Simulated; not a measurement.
## SiC: two-dimensional strain map

Method: DFT PBE, scalar-relativistic, plane waves, PAW. Cutoff 420 eV, Γ-centred 12×12×12 k-points, Gaussian smearing of 0.05 eV. No spin polarisation. Energies are free energies at this smearing, counted from the undisturbed cell; pressure is positive in compression.

Reference structure (as given, not relaxed at this level; it stands at 4.8 GPa):

```xyz
2
Lattice="0.0000 2.1740 2.1740 2.1740 0.0000 2.1740 2.1740 2.1740 0.0000" Properties=species:S:1:pos:R:3 pbc="T T T"
Si    0.0000    0.0000    0.0000
C     3.2610    3.2610    3.2610
```

The cell is strained by p along both x and y and by q along z, fractional coordinates fixed. Points are written (p, q).

p was sampled at -0.030, -0.015, 0.000, 0.015, 0.030 and q at -0.030, -0.015, 0.000, 0.015, 0.030.

Q: Where on the computed points is the energy highest, and how high?

A: At (-0.030, -0.030): 92.6 meV/atom.

Q: Away from (0, 0), which computed point is lowest?

A: (0.000, 0.015): -1.8 meV/atom.

The map, in meV/atom:

```csv
p \ q,-0.030,-0.015,0.000,0.015,0.030
-0.030,92.6,68.9,52.0,41.7,38.0
-0.015,47.8,29.4,17.4,11.6,11.9
0.000,21.1,7.6,0.0,-1.8,2.2
0.015,10.8,1.8,-1.7,0.2,7.5
0.030,15.6,10.7,10.9,16.2,26.5
```

Cost: 25 of the runs behind this (PBE single point; inputs of 2 atoms) took 1.5 to 4.5 s of wall time each (median 3.1 s), on one thread of Arm Neoverse V1. Launch command: `dft run input.yaml --threads 1 --pin off --max-ram 2560MiB --backend cpu --events-out ev --progress --plain --runs-dir out`. The hosts were shared, and the program was a development build.
